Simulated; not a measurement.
**BrCl: a sublattice moved along a line**

Method: DFT LDA, scalar-relativistic, plane waves, PAW. The runs took a 420 eV cutoff, a Γ-centred 8×8×4 mesh and Gaussian smearing (0.05 eV). No spin polarisation. Energies are free energies at this smearing, counted from the undisturbed cell; pressure is positive in compression.

The starting cell (as given, not relaxed at this level; it stands at -1.9 GPa, and it needn't be the usual structure):

```xyz
4
Lattice="3.9389 -2.4638 0.0000 3.9389 2.4638 0.0000 0.0000 0.0000 7.8107" Properties=species:S:1:pos:R:3 pbc="T T T"
Br    0.0000    0.0000    0.0000
Br    0.0000    0.0000    3.9054
Cl    3.9389    1.0513    1.9527
Cl    3.9389   -1.0513    5.8580
```

The cell holds chains and no dispersion correction was added, so their binding is poorly described.

Every Br atom is moved by x along the Cartesian unit vector (0.707, -0.707, 0.000); the cell and all other atoms stay fixed.

(x (Å), ΔE (meV/cell)): (-0.3000, 311.1), (-0.1500, 82.1), (0.0000, 0.0), (0.2250, 180.6)

Run times: 4 of the runs behind this (LDA single point; inputs of 4 atoms) took 10 to 29 s of wall time each, on one thread (processor not recorded). Launch command: `dft run input.yaml --threads 1 --pin off --max-ram 1228MiB --backend cpu --events-out ev --progress --plain --runs-dir out`. The program was a development build.
